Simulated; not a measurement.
## PaAs2, settings compared

The input file (plane waves):

```yaml
crystal:
  lattice:
    - [4.005739, 0.0, 0.0]
    - [0.0, 4.005739, 0.0]
    - [0.0, 0.0, 8.204295]
  atoms:
    - { symbol: As, position: [0.0, 0.5, 0.33] }
    - { symbol: As, position: [0.5, 0.0, 0.67] }
    - { symbol: As, position: [0.0, 0.0, 0.0] }
    - { symbol: As, position: [0.5, 0.5, 0.0] }
    - { symbol: Pa, position: [0.0, 0.5, 0.735] }
    - { symbol: Pa, position: [0.5, 0.0, 0.265] }
  symmetry: { tolerance: 0.0003 }
kpoints:
  mp_grid: { grid: [5, 5, 3], shift: [0, 0, 0] }
magnetization:
  spin_polarized: false
scf:
  occupations: { method: fermi_dirac }
hamiltonian:
  pseudopotentials: { kind: paw }
  xc: pbe
basis:
  ecutwfc: 420
output:
  forces: true
  stress: true
  eigenvalues: true
```

The command:

```bash
dft run input.yaml --threads 1 --pin off --max-ram 2560MiB --backend cpu --events-out ev --progress --plain --runs-dir out
```

Origin of the cell: a database entry, scaled a little.

The smearing width isn't typed, so it takes its default of 0.1 eV.

Output of this run (shortened):

```
band count auto-derived: 61 (N_el = 86.0; filled up to band 43; 52 by the electrons, moments and atoms)
Pseudopotentials: kind: paw
Pseudopotential: As, paw, valence charge 15, recommended cutoff 420 eV (normal), As.paw
Pseudopotential: Pa, paw, valence charge 13, recommended cutoff 420 eV (normal), Pa.paw
Functional definition: PBE
  exchange = pbe_x(kappa = kappa, mu = beta*pi^2/3)
  correlation = pbe_c(beta = beta)
Crystal: 6 atoms, lattice volume = 131.646 Å³
Basis set: ecut = 420 eV, 2571 PW (Γ), exchange–correlation on 54×54×120 points (8 copies of the dense FFT grid, shifted against one another)
Bands: 61, of which v1, the nominal top of the filled ones, is band 43 counted from 1 (42 counted from 0)
Symmetry: 16 space group operations
Space group: P4/nmm (ITA 129), of the structure as read, at distance tolerance 1.5e-3 Å
[… 5 lines left out …]
Initial density: superposition of atomic densities (neutral atoms: chi_scale 0, normalization atom), corrected by the library's trained network
Functional: x = pbe(κ = 0.804, μ = 0.219515), c = pbe(β = 0.066725)
SCF iter   1: F=—  HF=-46725.411623 eV  Δρ=8.13e-3  dr2=2.17e-2
SCF iter   2: F=—  HF=-46725.427322 eV  Δρ=4.75e-3  dr2=8.05e-3
SCF iter   3: F=—  HF=-46725.437014 eV  Δρ=5.43e-4  dr2=4.20e-4
SCF iter   4: F=—  HF=-46725.436639 eV  Δρ=2.42e-4  dr2=1.03e-4
SCF iter   5: F=—  HF=-46725.436671 eV  Δρ=6.37e-5  dr2=2.00e-5
SCF iter   6: F=—  HF=-46725.436676 eV  Δρ=3.30e-5  dr2=5.31e-6
SCF iter   7: F=—  HF=-46725.436676 eV  Δρ=1.19e-5  dr2=2.84e-7
SCF iter   8: F=-46725.436676 eV  HF=-46725.436676 eV  Δρ=5.08e-6  dr2=6.07e-8
SCF 1 converged in 8 iterations: F = -46725.436676 eV  dr2 = 6.07e-8
SCF converged after 8 iterations
Free energy (F): -46725.436676 eV
Harris-Foulkes:  -46725.436676 eV  (|F-HF|=5.05e-8)
Internal energy: -46725.301171 eV  (E = F + TS)
E sigma→0 (E₀):  -46725.368923 eV
Entropy (-TS):   -0.135505 eV (-22.584 meV/atom)
Fermi energy:    14.642090 eV
--- Per-component energies (eV) ---
  E_band       = -688.215182
  E_kinetic    = 913.905848
  E_local      = -7591.933881  (includes V_loc(G=0)·N_el)
  E_nonlocal   = -2301.344069
  E_hartree    = 4122.601490
  E_xc         = -790.831781
  E_vxc        = -678.638866  (∫ρ·V_xc dr)
  E_paw        = -32262.468960  (= ΣΔE_a)
  E_vpaw       = 724.593638  (= ΣTr[D̂ρ^β])
  E_aug_tail   = 0.000038  (compensation charges beyond the density's cutoff)
  E_ewald      = -8815.229856
  E_smearing   = -0.135505  (= −TS)
  Σ components = -46725.436676   (vs F -46725.436676, Δ=0.00e0)
--- Forces (eV/Å), atoms counted from 1 ---
  atom   1  As    -0.000000     0.000000     1.091610
  atom   2  As     0.000000     0.000000    -1.091610
  atom   3  As     0.000000     0.000000     0.000000
  atom   4  As    -0.000000     0.000000     0.000000
  atom   5  Pa     0.000000     0.000000    -0.992570
  atom   6  Pa    -0.000000     0.000000     0.992570
  max |Σ_I F_I| component: 0.00e0 eV/Å
--- Stress (GPa, compression-positive) ---
        2.694804      -0.000000      -0.000000
       -0.000000       2.694804      -0.000000
       -0.000000      -0.000000       2.039526
  P = ⅓ Tr σ = 2.4764 GPa (24.764 kbar)
```

The same input was run again with these changes:

1. `accuracy` default → medium; `kpoints.mp_grid.shift` [0, 0, 0] → [0.5, 0.5, 0.5]; `scf.algorithm` default → direct_min
2. `scf.initial_density.chi_scale` default → 0.3; `magnetization` { spin_polarized: false } → { spin_polarized: true } (starts: flip); typed moments: none
3. `basis.ecutwfc` 420 → "40.4 Ry"; `scf.convergence.dr2_threshold` default → 0.0001
4. `crystal.symmetry` { tolerance: 0.0003 } → { detect: false }

```json
{"run": "base", "end": "converged", "SCF iterations": "8", "P (GPa)": "2.48", "max force component (eV/Å)": "1.092", "moment (μB)": "–", "ΔE(σ→0) (meV/atom)": "0"}
{"run": "1", "end": "converged", "SCF iterations": "6", "P (GPa)": "2.47", "max force component (eV/Å)": "1.122", "moment (μB)": "–", "ΔE(σ→0) (meV/atom)": "0.87"}
{"run": "2", "end": "converged", "SCF iterations": "14", "P (GPa)": "2.48", "max force component (eV/Å)": "1.092", "moment (μB)": "0.00", "ΔE(σ→0) (meV/atom)": "0.00"}
{"run": "3", "end": "converged", "SCF iterations": "6", "P (GPa)": "2.47", "max force component (eV/Å)": "1.091", "moment (μB)": "–", "ΔE(σ→0) (meV/atom)": "-0.83"}
{"run": "4", "end": "converged", "SCF iterations": "8", "P (GPa)": "2.48", "max force component (eV/Å)": "1.092", "moment (μB)": "–", "ΔE(σ→0) (meV/atom)": "0.00"}
```

Energies are compared only where functional, datasets, charge and starting cell are the same.

Caveats of the base run: no spin-orbit coupling, though heavy elements are present; the k mesh is coarse if the cell is a metal.

Run 2: a starting moment was lost.
Run 3: the SCF threshold is loose for forces.

Time of the base run: 6.5 s on 1 thread of Arm Neoverse V1 (shared host), peak memory 0.41 GiB, from the program's own first density.
